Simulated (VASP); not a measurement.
Wanted: the native input for a VASP 6.6.1 run.

| Item | Value |
| --- | --- |
| Task | single point |
| Functional | PBE |
| Potentials or basis | VASP PAW PBE potentials, release 64 (Ba_sv, Ga_d, Si) |
| Cutoff | 520 eV |
| k mesh | 6 × 6 × 4 |
| Occupations | gaussian, width 0.1 eV |
| Spin | no spin polarisation |
| Dipole correction | no |
| Further INCAR settings | ALGO = Normal; EDIFF = 1e-06; NBANDS = 20 |

The structure of BaGaSi lies in POSCAR:

```
BaGaSi
1.0
    4.2377999971      0.0000000000      0.0000000000
   -2.1188999985      3.6700424536      0.0000000000
    0.0000000000      0.0000000000      5.1821397800
Ba Ga Si
1 1 1
Direct
    0.0000000000      0.0000000000      0.0000000000
    0.3333333300      0.6666666700      0.5000000000
    0.6666666700      0.3333333300      0.5000000000
```

The cell comes from a database or a generator and needn't be the stable form of this composition.

One way to write it, as run:

INCAR

```
SYSTEM = BaGaSi
PREC = Accurate
ENCUT = 520
EDIFF = 1E-6
ISMEAR = 0
SIGMA = 0.1
LREAL = .FALSE.
LASPH = .TRUE.
NELM = 100
ALGO = Normal
ISIF = 2
LWAVE = .FALSE.
LCHARG = .FALSE.
GGA = PE
NBANDS = 20
```

KPOINTS

```
Automatic mesh
0
G
  6 6 4
  0 0 0
```

Potentials or basis: VASP PAW PBE potentials, release 64 (Ba_sv, Ga_d, Si).

Launch:

```bash
$ cat potpaw_PBE.64/Ba_sv/POTCAR potpaw_PBE.64/Ga_d/POTCAR potpaw_PBE.64/Si/POTCAR > POTCAR
$ mpirun -np 1 vasp_std > vasp.out
```

Results of the run:

```json
{
 "Pressure": "0.6 GPa",
 "Band gap on the k mesh": "none (metal or under the smearing width)"
}
```

Wall time 32 s on 1 thread of Intel(R) Xeon(R) Platinum 8375C CPU @ 2.90GHz (Ice Lake), on a shared host, peak memory 0.21 GiB.
